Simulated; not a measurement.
# NbC (Niobocarbide) (Fm-3m): equation of state

How stiff is NbC (Niobocarbide) in PBE, and what volume does it want? The cell is scaled to several volumes.

Program: an electronic-structure code. These are calculated values, not measurements. Logs are shortened: lines on timing, memory, paths and dates and some standing lists are left out, and cuts for length are marked.

### 1 The structure

Symmetry: Fm-3m, No. 225, cubic system. Conventional cell: a = 4.469 Å, b = 4.469 Å, c = 4.469 Å, α = 90.00°, β = 90.00°, γ = 90.00°. Around Nb (site symmetry m-3m) lie 6 C at 2.23 Å. C (site symmetry m-3m) is surrounded by 6 Nb at 2.23 Å.

### 2 Equation of state, PBE

Potentials or basis: all-electron LAPW, scalar-relativistic.

No new run: the results of the series are fitted here.

What came out:

* Equilibrium volume: 11.27 Å³/atom
* Bulk modulus: 301 GPa
* Pressure derivative of the bulk modulus: 4.2

Energy against volume, from the lowest point:
```tsv
volume (Å³/atom)	energy (meV/atom)
10.488	57.13
10.711	27.72
10.934	9.09
11.158	0.17
11.381	0.00
11.604	7.73
11.827	22.57
```

PBE usually gives volumes a little too large and moduli too small. Zero-point motion and thermal expansion aren't in these numbers.

The PBE equation of state behind this (2 atoms in its input) took 64 s (wall time) on one thread of Arm Neoverse V1. The host was shared, so the time is rough. The program was a development build.
